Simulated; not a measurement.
Input and command of a calculation (plane waves; scalar-relativistic PAW potentials unless the input names others):

```yaml
crystal:
  lattice:
    - [0.0, 4.0338959866, 4.0338959866]
    - [4.0338959866, 0.0, 4.0338959866]
    - [4.0338959866, 4.0338959866, 0.0]
  atoms:
    - { symbol: Mg, position: [0.5089802345, 0.4910197655, 0.5089802345] }
    - { symbol: Zr, position: [0.0085394787, -0.0085394787, 0.0085394787] }
    - { symbol: F, position: [0.7342543053, 0.2657456947, 0.2359977785] }
    - { symbol: F, position: [0.2359977785, 0.7640022215, 0.7342543053] }
    - { symbol: F, position: [0.2543737242, 0.7456262758, 0.2543737242] }
    - { symbol: F, position: [0.752630251, 0.247369749, 0.752630251] }
    - { symbol: F, position: [0.2359977785, 0.2657456947, 0.7342543053] }
    - { symbol: F, position: [0.7342543053, 0.7640022215, 0.2359977785] }
basis:
  ecutwfc: 420
  xc_grid: 4
kpoints:
  mp_grid: { grid: [6, 6, 6] }
hamiltonian:
  xc: pbe
scf:
  occupations: { method: gaussian, width: 0.05 }
  mixing: { algorithm: msr1, beta: 0.1 }
output:
  forces: true
  eigenvalues: true
  stress: true
```

```bash
dft run input.yaml --threads 2 --pin off --max-ram 5120MiB --backend cpu --events-out ev --progress --plain --runs-dir out
```

Abridged log:
```
Basis set: ecut = 420 eV, 2637 PW (Γ), exchange–correlation on 160×160×160 points (64 copies of the dense FFT grid, shifted against one another)
Bands: 40, of which v1, the nominal top of the filled ones, is band 32 counted from 1 (31 counted from 0)
Symmetry: 8 space group operations
k-points: 30 of 216 (time reversal used)
SCF iter   1: F=—  HF=-10970.644555 eV  |F-HF|=—  |Δ(HF+E_count)|=         —  Δρ=8.15e-4  dr2=4.63e-4  ethr=1.77e-3  ⟨swp⟩=6.2  Hψ=5039  notcnv=0  defer=7
SCF iter   2: F=—  HF=-10970.644246 eV  |F-HF|=—  |Δ(HF+E_count)|=   3.08e-4  Δρ=7.46e-4  dr2=3.80e-4  ethr=7.24e-7  ⟨swp⟩=2.5  Hψ=2488  notcnv=0  defer=14
SCF iter   3: F=—  HF=-10970.644535 eV  |F-HF|=—  |Δ(HF+E_count)|=   2.89e-4  Δρ=4.93e-4  dr2=1.74e-4  ethr=5.94e-7  ⟨swp⟩=2.0  Hψ=1935  notcnv=0
automatic band count: iteration 3 solves 39 bands in place of 40: the levels show a gap, and the empty bands left out lie too high to hold charge; the band table lists the bands solved (type scf.n_extra_bands for more)
SCF iter   4: F=—  HF=-10970.644505 eV  |F-HF|=—  |Δ(HF+E_count)|=   2.96e-5  Δρ=2.49e-4  dr2=3.99e-5  ethr=2.72e-7  ⟨swp⟩=2.3  Hψ=1739  notcnv=0
SCF iter   5: F=—  HF=-10970.644504 eV  |F-HF|=—  |Δ(HF+E_count)|=   1.22e-6  Δρ=9.08e-5  dr2=6.09e-6  ethr=6.24e-8  ⟨swp⟩=2.2  Hψ=1893  notcnv=0
SCF iter   6: F=—  HF=-10970.644502 eV  |F-HF|=—  |Δ(HF+E_count)|=   1.82e-6  Δρ=2.65e-5  dr2=5.64e-7  ethr=9.52e-9  ⟨swp⟩=2.0  Hψ=1671  notcnv=0
SCF iter   7: F=-10970.644502 eV  HF=-10970.644502 eV  |F-HF|=5.47e-8  |Δ(HF+E_count)|=   2.21e-7  Δρ=1.00e-5  dr2=6.44e-8  ethr=1.56e-10  ⟨swp⟩=5.2  Hψ=5485  notcnv=0
SCF 1 converged in 7 iterations: F = -10970.644502 eV  dr2 = 6.44e-8
SCF converged after 7 iterations
Free energy (F): -10970.644502 eV
Harris-Foulkes:  -10970.644502 eV  (|F-HF|=5.47e-8)
Internal energy: -10970.644502 eV  (E = F + TS)
E sigma→0 (E₀):  -10970.644502 eV
Fermi energy:    2.936449 eV
--- Forces (eV/Å), atoms counted from 1 ---
  atom   1  Mg     0.00000000    -0.28111656     0.00000000
  atom   2  Zr     0.00000000    -1.01624291     0.00000000
  atom   3  F     -0.10493077     0.36309008     0.00000000
  atom   4  F      0.10493077     0.36309008     0.00000000
  atom   5  F      0.00000000    -0.04098311     0.00000000
  atom   6  F      0.00000000    -0.11402872     0.00000000
  atom   7  F      0.00000000     0.36309008    -0.10493077
  atom   8  F      0.00000000     0.36309008     0.10493077
--- Stress (GPa, compression-positive) ---
       -0.697490       0.000000       0.000000
        0.000000       0.150314       0.000000
        0.000000       0.000000      -0.697490
  P = ⅓ Tr σ = -0.4149 GPa (-4.149 kbar)
```

Apart from outputs and empty bands, the input differs from a reference run on usual settings in basis.xc_grid: not typed → 4; scf.mixing.algorithm: not typed → "msr1"; scf.mixing.beta: not typed → 0.1. The reference, at the same geometry (not necessarily relaxed), gave pressure -0.41 GPa, largest force 1.016 eV/Å, gap on the mesh 6.65 eV. This run converged in 7 SCF iterations (reference: 6) with an energy at zero smearing 0.01 meV/atom below the reference's, pressure -0.41 GPa, largest force 1.016 eV/Å, gap on the mesh 6.65 eV.

The run took 12 s on 2 threads of Arm Neoverse N1, on a shared host, peak memory 0.53 GiB.